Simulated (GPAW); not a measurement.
The system is TlCl.

```
Tl Cl
1.0
     3.83400    0.00000    0.00000
     0.00000    3.83400    0.00000
     0.00000    0.00000    3.83400
Tl Cl
1 1
Direct
  0.00000 0.00000 0.00000
  0.50000 0.50000 0.50000
```

| Item | Value |
| --- | --- |
| Program | GPAW 26.7.0 |
| Task | relaxation of cell and atoms |
| Functional | PBEsol |
| Dispersion | D3(BJ) |
| Potentials or basis | PAW data sets generated in the run's folder for this functional |
| Cutoff | 600 eV |
| Basis | pw |
| k mesh | 7 × 7 × 7 |
| Occupations | fermi-dirac, width 0.05 eV |
| Spin | no spin polarisation |

At the start: pressure -2.3 GPa; volume 28.18 Å³/atom.

Task: How do energy, volume and symmetry change on relaxing?

Result: Over 15 steps the energy falls by 26.6 meV/atom and the volume is 25.23 Å³/atom (-10.5 %); space group Pm-3m (No. 221, to 0.05 Å).

The path:
| step | energy change (eV) | largest force (eV/Å) | pressure (GPa) | volume (Å³) |
| --- | --- | --- | --- | --- |
| 1 | 0.0000 | 0.0000 | -2.34 | 56.36 |
| 2 | -0.0050 | 0.0000 | -2.43 | 56.01 |
| 3 | -0.0154 | 0.0000 | -2.39 | 55.31 |
| 4 | -0.0292 | 0.0000 | -2.05 | 54.29 |
| 5 | -0.0428 | 0.0000 | -1.45 | 53.00 |
| 6 | -0.0515 | 0.0000 | -0.62 | 51.56 |
| 7 | -0.0524 | 0.0000 | 0.39 | 50.09 |
| 8 | -0.0524 | 0.0000 | 0.38 | 50.10 |
| 9 | -0.0525 | 0.0000 | 0.36 | 50.12 |
| 10 | -0.0526 | 0.0000 | 0.34 | 50.15 |
| 11 | -0.0527 | 0.0000 | 0.30 | 50.20 |
| 12 | -0.0528 | 0.0000 | 0.27 | 50.25 |
| 13 | -0.0529 | 0.0000 | 0.22 | 50.31 |
| 14 | -0.0530 | 0.0000 | 0.17 | 50.37 |
| 15 | -0.0531 | 0.0000 | 0.12 | 50.45 |

Final structure:
```cif
data_structure
_symmetry_space_group_name_H-M 'P 1'
_symmetry_Int_Tables_number 1
_cell_length_a 3.6951
_cell_length_b 3.6951
_cell_length_c 3.6951
_cell_angle_alpha 90.000
_cell_angle_beta 90.000
_cell_angle_gamma 90.000
_cell_volume 50.45
loop_
_atom_site_label
_atom_site_type_symbol
_atom_site_fract_x
_atom_site_fract_y
_atom_site_fract_z
_atom_site_occupancy
Tl1 Tl 0.00000 0.00000 0.00000 1
Cl1 Cl 0.50000 0.50000 0.50000 1
```

Caveat: the real-space grid changes only in steps as the cell moves; the volume moved by -10 % from the deposited cell, more than functionals usually miss.

Timing: the PBEsol+D3(BJ) cell relaxation behind this (2 atoms in its input) took 2.1 min of wall time on one thread of Intel Xeon at 2.7 GHz. The host was shared, so the time is rough.
